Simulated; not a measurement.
## Mg₃P₂O₈: Quadrupolar parameters

The cell is a Materials Project structure (computed, not necessarily an observed phase), atoms as given.

Space group P2_1/c (No. 14); a = 5.8897, b = 4.7260, c = 10.1948 Å, β = 90.80°.

```csv
site,Wyckoff,site symmetry,x,y,z
Mg1,4e,1,0.2376,0.0125,0.2777
Mg4,2b,-1,0.5000,0.5000,0.5000
P,4e,1,0.7441,0.4247,0.9030
O11,4e,1,0.2750,0.2456,0.6042
O12,4e,1,0.7448,0.1873,0.5443
O14,4e,1,0.4680,0.7297,0.1612
O15,4e,1,0.9408,0.3091,0.8230
```

One atom of each set is listed.

Level of theory: DFT, r2SCAN, plane waves and PAW, scalar-relativistic, 500 eV cutoff, Γ-centred 4×5×3 k-points, Fermi–Dirac smearing 0.02 eV.

V_zz is the principal component of the electric field gradient with the largest magnitude, η = (V_xx − V_yy)/V_zz and C_Q = eQV_zz/h.

Mg-25: I = 5/2, Q = 199.4 mb; 17O: I = 5/2, Q = -25.58 mb. Quadrupole moments are those of Pyykkö's year-2017 table.

```csv
site,atoms,first shell,"V_xx, V_yy, V_zz (10²¹ V/m²)",η,C_Q (MHz)
Mg1,4,6 O at 2.00–2.26 Å,"-0.35, -0.77, 1.11",0.38,5.36
Mg4,2,6 O at 2.09–2.11 Å,"-0.38, -0.92, 1.30",0.41,6.26
P,4,4 O at 1.52–1.58 Å,"-1.15, -1.42, 2.57",0.10,–
O11,4,"1 P at 1.52 Å, 2 Mg at 2.09–2.12 Å; also 1 Mg at 3.33 Å","-3.06, -5.86, 8.92",0.31,-5.52
O12,4,"1 P at 1.53 Å, 2 Mg at 2.05–2.11 Å","-2.74, -6.11, 8.84",0.38,-5.47
O14,4,"1 P at 1.58 Å, 3 Mg at 2.09–2.26 Å","-3.46, -4.74, 8.20",0.16,-5.07
O15,4,"1 P at 1.53 Å, 2 Mg at 2.00–2.11 Å","-2.89, -5.64, 8.53",0.32,-5.28
```

At O11, O12, O14 and O15 V_zz points along its shortest bond, to P (within 6°) in each case.

P has no stable isotope with a ground-state quadrupole moment in the table, so no C_Q is given.

Time and hardware: the run behind this (26 atoms in its input) took 2.4 min of wall time on one thread of Arm Neoverse V1. Launch command: `dft run input.yaml --threads 1 --pin off --max-ram 2560MiB --backend cpu --events-out ev --progress --plain --runs-dir out`. The host was shared, so the time is rough. The program was a development build.
